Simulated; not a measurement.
# VO₂F: field gradients at two levels of theory

Cell: a computed structure from the Materials Project (it need not be an observed phase).

Space group P3_1 (No. 144); a = 5.1186, c = 12.7775 Å, γ = 120.00°.

| site | Wyckoff | site symmetry | x | y | z |
| --- | --- | --- | --- | --- | --- |
| V1 | 3a | 1 | 0.3048 | 0.9329 | 0.5028 |
| V2 | 3a | 1 | 0.3234 | 0.0377 | 0.0028 |
| O7 | 3a | 1 | 0.3369 | 0.5837 | 0.2476 |
| O9 | 3a | 1 | 0.5816 | 0.9049 | 0.0804 |
| O10 | 3a | 1 | 0.6705 | 0.1035 | 0.4157 |
| O15 | 3a | 1 | 0.9212 | 0.0106 | 0.2509 |
| F19 | 3a | 1 | 0.7645 | 0.4257 | 0.2481 |
| F21 | 3a | 1 | 0.7377 | 0.9873 | 0.7516 |

One atom of each set is listed.

First run. All values are calculated (DFT, PBE, plane waves and PAW, scalar-relativistic, 420 eV cutoff, Γ-centred 5×5×2 k-points, Fermi–Dirac smearing 0.02 eV), not measured.

```csv
site,V_zz (10²¹ V/m²),η
V1,-4.87,0.48
V2,5.50,0.87
O7,-3.48,0.39
O9,-4.14,0.22
O10,-2.54,0.70
O15,-4.24,0.63
F19,12.84,0.17
F21,11.44,0.22
```

Second run. The same atoms and settings, except that the functional is r2SCAN and the cutoff is 500 eV.

(1) What does the second run give?

## Answers

(1) 

| site | V_zz | η | change of V_zz |
| --- | --- | --- | --- |
| V1 | -4.69 | 0.46 | +0.18 |
| V2 | 5.31 | 0.90 | -0.19 |
| O7 | -3.70 | 0.26 | -0.22 |
| O9 | -4.35 | 0.11 | -0.21 |
| O10 | -2.84 | 0.68 | -0.30 |
| O15 | -4.49 | 0.65 | -0.25 |
| F19 | 13.04 | 0.16 | +0.20 |
| F21 | 11.63 | 0.22 | +0.19 |

The largest change of V_zz is on O10, from -2.54 to -2.84. In per cent, |V_zz| changes by -4 on V, +5 to +12 on O, +2 on F (all sites that start above 0.5).

For the first run: The largest force is 0.4 eV/Å, so the atoms aren't at the calculated equilibrium and relaxing them would move these values.
For the second run: The largest force is 0.8 eV/Å, so the atoms aren't at the calculated equilibrium and relaxing them would move these values.

Time and hardware: of two timed runs behind this (inputs of 24 atoms), the shorter took 74 s of wall time and the longer 2.6 min, on one thread of Arm Neoverse V1. Launch command: `dft run input.yaml --threads 1 --pin off --max-ram 2560MiB --backend cpu --events-out ev --progress --plain --runs-dir out`. The hosts were shared, so the times are rough. The program was a development build.
